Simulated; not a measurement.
# CuO (P4/mmm): a run that goes wrong, beside a sound one

A flawed run on CuO and a sound one for comparison.

Everything below comes from runs of the program. Logs are shortened: lines on timing, memory, paths and dates and some standing lists are left out, and cuts for length are marked.

### Step 1. The structure

The structure is tetragonal, space group P4/mmm (No. 123). Conventional cell: a = 4.161 Å, b = 4.161 Å, c = 3.888 Å, α = 90.00°, β = 90.00°, γ = 90.00°. Around Cu (site symmetry mmm) lie 4 O at 1.94 to 2.08 Å. Around Cu (site symmetry 4/mmm) lie 6 O at 1.94 to 2.08 Å. O (site symmetry 4/mmm) has 6 Cu at 1.94 to 2.08 Å as nearest neighbours. Around O (site symmetry mmm) lie 4 Cu at 1.94 to 2.08 Å.

Measurements of this composition are mostly on another form, of space group No. 15.

### Step 2. A run with an altered input

input.yaml reads:

```yaml
crystal:
  lattice:
    - [4.160937, 0.0, 0.0]
    - [0.0, 4.160937, 0.0]
    - [0.0, 0.0, 3.887643]
  atoms:
    - { symbol: Cu, position: [0.5, 0.0, 0.5] }
    - { symbol: Cu, position: [0.0, 0.5, 0.5] }
    - { symbol: Cu, position: [0.0, 0.0, 0.0] }
    - { symbol: O, position: [0.0, 0.0, 0.5] }
    - { symbol: O, position: [0.5, 0.0, 0.0] }
    - { symbol: O, position: [0.0, 0.5, 0.0] }
hamiltonian:
  xc: lda
  pseudopotentials: { kind: paw }
kpoints:
  mp_grid: { grid: [7, 7, 7] }
scf:
  occupations: { method: fermi_dirac, width: 0.05 }
  n_extra_bands: 15
  max_iter: 1
output:
  forces: true
  stress: true
  eigenvalues: true
  dos: { projected: true, de: 0.05, nscf_kmesh: { grid: [11, 11, 11] } }
```

Potentials or basis: built-in PAW.

The run is started by

```bash
$ dft run input.yaml --threads 2 --pin off --max-ram 5632MiB --backend cpu --events-out ev --progress --plain --runs-dir out
```

Output:

```text
Warning: RAYON_NUM_THREADS=2 ignored (pool sized by the plan → 2); use --threads N
scf.n_extra_bands = 15 over 38 filled bands (N_el = 75.0): the run solves 53 bands
Engine: dft, aarch64-unknown-linux-gnu
Pseudopotentials: kind: paw
[... 19 lines left out ...]
Initial wavefunctions: pseudopotential atomic-orbital guess
Functional: x = slater, c = lda
SCF iter   1: F=—  HF=-21327.181710 eV  |F-HF|=—  |Δ(HF+E_count)|=         —  Δρ=2.19e-2  dr2=2.54e-1  ethr=1.77e-3  ⟨swp⟩=6.5  Hψ=22065  notcnv=0
preconditioner: auto → LDOS  [metal: Δε(μ)=0.032 eV  Ē_g=15.108 eV  σ=0.050 eV  W_gap=0.16  n_scr=26 (ndim 8)  ℏωp=32.3 eV  f_vac=0.127  D(μ)=4.20/eV (n_scr^D=32)  β→1.0]
Error: did not converge after 1 iterations: dr2 = 2.54e-1 (threshold 1.00e-7), under the density mixer `msr1`, which `scf.mixing.algorithm: auto` chose by the deck's other keys (type `scf.mixing.algorithm: msr1` to keep it); raise `scf.max_iter`, which need not help a stalled SCF, or adjust the mixing (`scf.mixing`) or, under a smearing, its width (`scf.occupations.width`, in either direction: another width is another result); this SCF holds its density and magnetisation to the symmetry operations that it keeps, and cannot end on a state that breaks one of them: if the state sought breaks one, re-run with `crystal.symmetry.detect: false`, without `crystal.symmetry.time_reversal: true`, on a non-collinear deck whose state breaks time reversal, with `crystal.symmetry.time_reversal: false` beside it (there exact exchange or a DFT+U term alone can polarise the run; a magnetic state wants starting moments), where the deck allows it (that run may end on another state, and need not converge either) — the other mixer that `auto` picks from is left to try (`scf.mixing.algorithm: broyden`); it can need more iterations, either can converge an SCF that the other leaves open, and the two can end on different states; the input reference at `scf.mixing.algorithm` says more, and from which start to try it
```

It took 2 s on 2 threads of Arm Neoverse V2, shared host; peak memory 0.36 GiB.

The calculation stopped without meeting its thresholds. What is wrong with the input: too few SCF iterations.

### Step 3. Projected density of states, LDA

input.yaml: that of step 2 with these lines changed.

```diff
@@ -20,3 +20,2 @@
   n_extra_bands: 15
-  max_iter: 1
 output:
@@ -26 +25,5 @@
   dos: { projected: true, de: 0.05, nscf_kmesh: { grid: [11, 11, 11] } }
+  write_density: true
+  write_potential: true
+  elf: true
+  volumetric_format: npy
```

Potentials or basis: built-in PAW.

The run is started by

```bash
$ dft run input.yaml --threads 2 --pin off --max-ram 5632MiB --backend cpu --events-out ev --progress --plain --runs-dir out
```

Run time: 12 s. Hardware: 2 threads of Arm Neoverse V2, shared host; peak memory 0.5 GiB.

It converged, with:

- Free energy: -21327.1126 eV
- Pressure: -11.5 GPa
- Band gap on the k mesh: none (metal or under the smearing width)
- Density of states at the Fermi level: 4.11 states/eV per cell

Stress tensor (GPa, compression positive):
```
 -9.09   0.00   0.00
  0.00  -9.09   0.00
  0.00   0.00 -16.29
```

Levels at points of the mesh, in eV from the Fermi level:
```tsv
k point	band 35	band 36	band 37	band 38	band 39	band 40	band 41	band 42
(0.00, 0.00, 0.00)	-1.52	-1.50	-1.46	-1.46	-1.40	1.25	5.89	7.36
```

States per cell in windows of 0.5 eV (zero at the Fermi level; states under -8 eV left out):
```tsv
from (eV)	total	Cu 3d	O 2p	Cu 4s	O 2s
-8.0	0.24	0.05	0.16	0.03	0.00
-7.5	1.28	0.27	0.83	0.17	0.01
-7.0	1.54	0.31	1.03	0.17	0.02
-6.5	1.74	0.32	1.25	0.12	0.02
-6.0	1.59	0.30	1.22	0.03	0.01
-5.5	3.05	1.30	1.64	0.07	0.02
-5.0	2.52	1.10	1.37	0.02	0.01
-4.5	2.01	0.90	1.07	0.01	0.01
-4.0	1.41	0.75	0.64	0.01	0.00
-3.5	1.09	0.69	0.37	0.01	0.00
-3.0	3.09	2.40	0.57	0.10	0.01
-2.5	8.76	8.17	0.47	0.08	0.03
-2.0	6.22	5.47	0.56	0.12	0.04
-1.5	4.62	3.19	1.20	0.10	0.08
-1.0	3.53	1.82	1.50	0.07	0.08
-0.5	2.54	1.18	1.26	0.04	0.04
0.0	1.39	0.68	0.66	0.02	0.02
0.5	1.13	0.53	0.58	0.01	0.01
1.0	0.22	0.10	0.11	0.01	0.00
1.5	0.07	0.01	0.01	0.03	0.01
2.0	0.16	0.01	0.02	0.06	0.02
2.5	0.27	0.02	0.04	0.10	0.03
3.0	0.59	0.03	0.10	0.21	0.04
3.5	0.53	0.03	0.10	0.21	0.03
4.0	0.35	0.02	0.08	0.16	0.02
4.5	0.23	0.01	0.04	0.13	0.02
5.0	0.31	0.01	0.04	0.17	0.03
5.5	0.52	0.01	0.06	0.25	0.04
6.0	0.81	0.02	0.11	0.41	0.04
6.5	0.64	0.01	0.07	0.35	0.03
7.0	0.82	0.01	0.08	0.39	0.02
7.5	1.26	0.01	0.09	0.37	0.02
```

Caveat: the pressure holds a Pulay correction of +0.9 GPa for the finite cutoff; an odd number of electrons without spin polarisation forces a metal; a magnetic or distorted state may lie lower; the run has no spin polarisation; semilocal functionals often make such compounds metallic where correlation or magnetic order opens a gap, which also shifts bond lengths; the PAW data sets come from PBE, with cores solved anew for the run's functional, which leaves a small shift of forces and pressure. With open d or f shells a metallic result of LDA can be an artefact of self-interaction; +U or a hybrid may open a gap.
